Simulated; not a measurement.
## TiP4O12, one structure, two calculations

Cell: a Materials Project structure (computed, not necessarily an observed phase), taken as it stands.

Space group C2/c (No. 15); a = 12.4323, b = 8.2180, c = 9.8921 Å, β = 115.99°.

| site | Wyckoff | site symmetry | x | y | z |
| --- | --- | --- | --- | --- | --- |
| Ti | 4d | -1 | 0.2500 | 0.7500 | 0.0000 |
| P3 | 8f | 1 | 0.4947 | 0.2464 | 0.4665 |
| P5 | 8f | 1 | 0.3248 | 0.0172 | 0.8143 |
| O11 | 8f | 1 | 0.4365 | 0.0958 | 0.3439 |
| O12 | 8f | 1 | 0.7259 | 0.9190 | 0.3448 |
| O14 | 8f | 1 | 0.4201 | 0.2456 | 0.5571 |
| O17 | 8f | 1 | 0.7636 | 0.0746 | 0.1456 |
| O18 | 8f | 1 | 0.6239 | 0.8322 | 0.0753 |
| O20 | 8f | 1 | 0.5116 | 0.6078 | 0.8948 |

One atom of each set is listed; the run and its k-mesh use a cell of 34 atoms with edges of 7.45, 7.45, 9.89 Å.

First run. Method: Kohn–Sham DFT, PBE, plane waves and PAW, scalar-relativistic, 420 eV cutoff, Γ-centred 3×3×3 k-points, Fermi–Dirac smearing 0.02 eV.

```csv
site,V_zz (10²¹ V/m²),η
Ti,-5.15,0.14
P3,-8.60,0.38
P5,-4.60,0.79
O11,13.25,0.38
O12,10.41,0.07
O14,9.23,0.26
O17,9.70,0.06
O18,14.28,0.29
O20,7.48,0.10
```

Second run. The same atoms and settings, except that the gradients are read without the response of the frozen cores to their surroundings (frozen_core: stored), which the first run includes.

(1) What does the second run give?

Answers

(1) 

```tsv
site	V_zz	η	change of V_zz
Ti	-5.21	0.12	-0.06
P3	-8.84	0.38	-0.24
P5	-4.66	0.78	-0.06
O11	13.62	0.38	+0.37
O12	10.74	0.06	+0.33
O14	9.52	0.26	+0.29
O17	10.01	0.06	+0.31
O18	14.70	0.29	+0.42
O20	7.76	0.09	+0.28
```

The largest change of V_zz is on O18, from 14.28 to 14.70. In per cent, |V_zz| changes by +1 on Ti, +1 to +3 on P, +3 to +4 on O (all sites that start above 0.5).

Time and hardware: of two timed runs behind this (inputs of 34 atoms), the shorter took 81 s of wall time and the longer 82 s, on one thread of Intel Xeon Platinum 8175M (Skylake/Cascade Lake). Launch command: `dft run input.yaml --threads 1 --pin off --max-ram 2560MiB --backend cpu --events-out ev --progress --plain --runs-dir out`. The hosts were shared with other jobs. The program was a development build.
